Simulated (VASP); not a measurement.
# NaF (Villiaumite) (Fm-3m) in VASP: further runs, part 2 of 2

VASP 6.6.1. Earlier steps stand in the parts before.

**4. Relaxation of the atoms, PBEsol (a relaxed cell with its volume scaled by 1.06)**

The input, INCAR:

```
ALGO     = Normal         # electronic algorithm
EDIFF    = 1E-7           # SCF threshold, eV
EDIFFG   = -0.01          # ionic threshold
ENCUT    = 600            # plane-wave cutoff, eV
GGA      = PS             # functional
IBRION   = 2              # ionic algorithm
ISIF     = 2              # what is computed and relaxed
ISMEAR   = 0              # smearing method
LASPH    = T              # aspherical terms in the spheres
LCHARG   = F              # write CHGCAR
LREAL    = F              # projectors in reciprocal space
LWAVE    = F              # write WAVECAR
NELM     = 80             # most SCF steps
NSW      = 40             # ionic steps
PREC     = Accurate       # precision mode
SIGMA    = 0.03           # smearing width, eV
```

The input, KPOINTS:

```
k-points
0
Gamma
  10 10 10
```

The input, POSCAR:

```
NaF                                     
1.0
    0.0000000000      2.3594483923      2.3594483923
    2.3594483923      0.0000000000      2.3594483923
    2.3594483923      2.3594483923      0.0000000000
  Na              F             
     1     1
Direct
     0.0000000000000000    0.0000000000000000    0.0000000000000000
     0.5000000000000000    0.5000000000000000    0.5000000000000000
```

Potentials or basis: VASP PAW PBE potentials, release 64 (Na_pv, F).

On the command line:

```console
> cat potpaw_PBE.64/Na_pv/POTCAR potpaw_PBE.64/F/POTCAR > POTCAR
> mpirun -np 1 vasp_std > vasp.out
```

OUTCAR:

```text
EDIFF = 1E-7
   EDIFFG = -0.01
   ENCUT = 600
   GGA = PS
   IBRION = 2
   ISIF = 2
   ISMEAR = 0
   LASPH = T
   LREAL = F
   NELM = 80
   NSW = 40
   PREC = Accurate

 ion  position               nearest neighbor table
   1  0.000  0.000  0.000-
   2  0.500  0.500  0.500-

  LATTYP: Found a face centered cubic cell.
 ALAT       =     4.7188967846

  Lattice vectors:

 A1 = (   0.0000000000,   2.3594483923,   2.3594483923)
 A2 = (   2.3594483923,   0.0000000000,   2.3594483923)
 A3 = (   2.3594483923,   2.3594483923,   0.0000000000)
[... 523 lines left out ...]

  FORCE on cell =-STRESS in cart. coord.  units (eV):
  Direction    XX          YY          ZZ          XY          YZ          ZX
  --------------------------------------------------------------------------------------
  -------------------------------------------------------------------------------------
  Total       -0.4222728     -0.4222728     -0.4222728      0.0000000      0.0000000      0.0000000
  in kB      -25.7538530    -25.7538530    -25.7538530      0.0000000      0.0000000      0.0000000
  external PRESSURE =     -25.7538530 kB  Pullay stress =       0.0000000 kB

 VOLUME and BASIS-vectors are now :
 -----------------------------------------------------------------------------
  energy-cutoff  :      600.00
  volume of cell :       26.27
      direct lattice vectors                 reciprocal lattice vectors
     0.000000000  2.359448392  2.359448392    -0.211913938  0.211913938  0.211913938
     2.359448392  0.000000000  2.359448392     0.211913938 -0.211913938  0.211913938
     2.359448392  2.359448392  0.000000000     0.211913938  0.211913938 -0.211913938

 POSITION                                       TOTAL-FORCE (eV/Angst)
 -----------------------------------------------------------------------------------
      0.00000      0.00000      0.00000         0.000000      0.000000     -0.000000
      2.35945      2.35945      2.35945        -0.000000     -0.000000      0.000000
 -----------------------------------------------------------------------------------
    total drift:                                0.000000      0.000000      0.000000

  FREE ENERGIE OF THE ION-ELECTRON SYSTEM (eV)
  ---------------------------------------------------
  free  energy   TOTEN  =        -8.7606071463 eV

  energy  without entropy=       -8.7606071463  energy(sigma->0) =       -8.76060715

 reached required accuracy - stopping structural energy minimisation
```

OSZICAR:

```text
N       E                     dE             d eps       ncg     rms          rms(c)
DAV:   1     0.118645932754E+03    0.11865E+03   -0.87647E+03  1040   0.169E+03
DAV:   2    -0.236364060898E+01   -0.12101E+03   -0.11249E+03  1117   0.382E+02
DAV:   3    -0.946017394972E+01   -0.70965E+01   -0.70731E+01  1208   0.930E+01
DAV:   4    -0.953989481731E+01   -0.79721E-01   -0.79709E-01  1138   0.103E+01
DAV:   5    -0.954080455267E+01   -0.90974E-03   -0.90972E-03  1193   0.113E+00    0.491E+00
DAV:   6    -0.877788439126E+01    0.76292E+00   -0.33558E+00  1231   0.180E+01    0.188E+00
DAV:   7    -0.876117142023E+01    0.16713E-01   -0.32942E-02  1046   0.273E+00    0.103E+00
DAV:   8    -0.875995650674E+01    0.12149E-02   -0.28049E-02  1064   0.479E+00    0.132E-01
DAV:   9    -0.876069377245E+01   -0.73727E-03   -0.43961E-03  1172   0.773E-01    0.899E-02
DAV:  10    -0.876060786611E+01    0.85906E-04   -0.92757E-04  1103   0.368E-01    0.225E-02
DAV:  11    -0.876060662014E+01    0.12460E-05   -0.61771E-05  1097   0.166E-01    0.391E-03
DAV:  12    -0.876060718789E+01   -0.56775E-06   -0.53258E-06  1157   0.327E-02    0.250E-03
DAV:  13    -0.876060714627E+01    0.41619E-07   -0.54436E-07  1082   0.812E-03
   1 F= -.87606071E+01 E0= -.87606071E+01  d E =-.876061E+01
```

Run time: 6.9 s. Hardware: 1 thread of Intel Xeon 6975P-C (Granite Rapids), shared host; peak memory 0.15 GiB.

Results:

```yaml
Free_energy: -8.7606 eV
Pressure_after_relaxing: -2.6 GPa
Band_gap_on_the_k_mesh: 5.89 eV, direct
```

Final structure:
```
Na F
1.0
     0.00000    2.35945    2.35945
     2.35945    0.00000    2.35945
     2.35945    2.35945    0.00000
Na F
1 1
Direct
  0.00000 0.00000 0.00000
  0.50000 0.50000 0.50000
```

Levels at points of the mesh, in eV from the valence-band top:
| k point | band 3 | band 4 | band 5 | band 6 | band 7 | band 8 | band 9 | band 10 | band 11 |
| --- | --- | --- | --- | --- | --- | --- | --- | --- | --- |
| (0.00, 0.00, 0.00) | -18.93 | -18.93 | 0.00 | 0.00 | 0.00 | 5.89 | 18.47 | 18.47 | 18.47 |
| (0.50, 0.00, 0.00) | -18.94 | -18.15 | -1.50 | -0.23 | -0.23 | 10.29 | 11.89 | 19.41 | 19.41 |
| (0.50, 0.50, 0.00) | -18.98 | -18.75 | -1.21 | -0.38 | -0.38 | 12.55 | 12.92 | 13.01 | 18.96 |

Caveat: the relaxation stopped at its first step, so nothing moved; the PAW data sets were made with another functional, which shifts forces and pressure a little.

**5. The runs side by side**

| cell | gap on the mesh (eV) | pressure (GPa) |
| --- | --- | --- |
| atoms relaxed from: a relaxed cell with its volume scaled by 1.02 | 6.08 | -1.0 |
| atoms relaxed from: a relaxed cell with its volume scaled by 1.04 | 5.98 | -1.8 |
| atoms relaxed from: a relaxed cell with its volume scaled by 1.06 | 5.89 | -2.6 |

Alike in all rows: task relaxation of the atoms; level PBEsol; potentials or basis VASP PAW PBE potentials, release 64 (Na_pv, F); no spin polarisation; k mesh 10 × 10 × 10; cutoff (eV) 600; smearing gaussian 0.03 eV.

Caveats: the relaxation stopped at its first step, so nothing moved; the PAW data sets were made with another functional, which shifts forces and pressure a little.

Absolute energies hang on the potentials; compare differences alone.
